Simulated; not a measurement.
Field gradients at the nuclei in Sc2ZnS4

The cell is a Materials Project structure (computed, not necessarily an observed phase).

```cif
data_Sc2ZnS4
_symmetry_space_group_name_H-M 'Fd-3m:1'
_symmetry_Int_Tables_number 227
_cell_length_a 10.5004
_cell_length_b 10.5004
_cell_length_c 10.5004
_cell_angle_alpha 90.000
_cell_angle_beta 90.000
_cell_angle_gamma 90.000
loop_
_atom_site_label
_atom_site_type_symbol
_atom_site_symmetry_multiplicity
_atom_site_Wyckoff_symbol
_atom_site_fract_x
_atom_site_fract_y
_atom_site_fract_z
Sc Sc 16 c 0.6250 0.3750 0.8750
Zn Zn 8 b 0.2500 0.2500 0.7500
S S 32 e 0.3794 0.6206 0.1206
```

One atom of each set is listed; the run and its k-mesh use a cell of 14 atoms with edges of 7.42, 7.42, 7.42 Å.

The numbers come from a DFT calculation (PBEsol, plane waves and PAW, scalar-relativistic, 420 eV cutoff, Γ-centred 5×5×5 k-points, Fermi–Dirac smearing 0.02 eV).

V_zz is the principal component of the electric field gradient with the largest magnitude, η = (V_xx − V_yy)/V_zz and C_Q = eQV_zz/h.

⁴⁵Sc: I = 7/2, Q = -220.0 mb; 67Zn: I = 5/2, Q = 122.0 mb; S-33: I = 3/2, Q = -69.40 mb. Nuclear quadrupole moments: year-2017 set (Pyykkö).

| site | atoms | first shell | V_xx, V_yy, V_zz (10²¹ V/m²) | η | C_Q (MHz) |
| --- | --- | --- | --- | --- | --- |
| Sc | 4 | 6 S at 2.58 Å | -0.40, -0.40, 0.81 | 0.00 | -4.31 |
| Zn | 2 | 4 S at 2.35 Å | 0.00, 0.00, 0.00 | – | 0 |
| S | 8 | 1 Zn at 2.35 Å, 3 Sc at 2.58 Å | -2.92, -2.92, 5.84 | 0.00 | -9.81 |

An axis of threefold or higher order runs through Sc and S, so V_zz lies along it and η is zero. Zn sits on a cubic site, where every gradient vanishes.

With a gap of 0.4 eV on this mesh, small gradients can still move by 0.1 × 10²¹ V/m² or more as the k-mesh gets denser.

The run took 11 s of wall time (11 s of CPU time) and 0.7 GiB at its peak, on 1 thread of Intel Xeon 6975P-C (Granite Rapids) (x86_64; 48 cores open to the job, memory cap 2.5 GiB, no GPU), a shared host with a load of 0.3 a core.
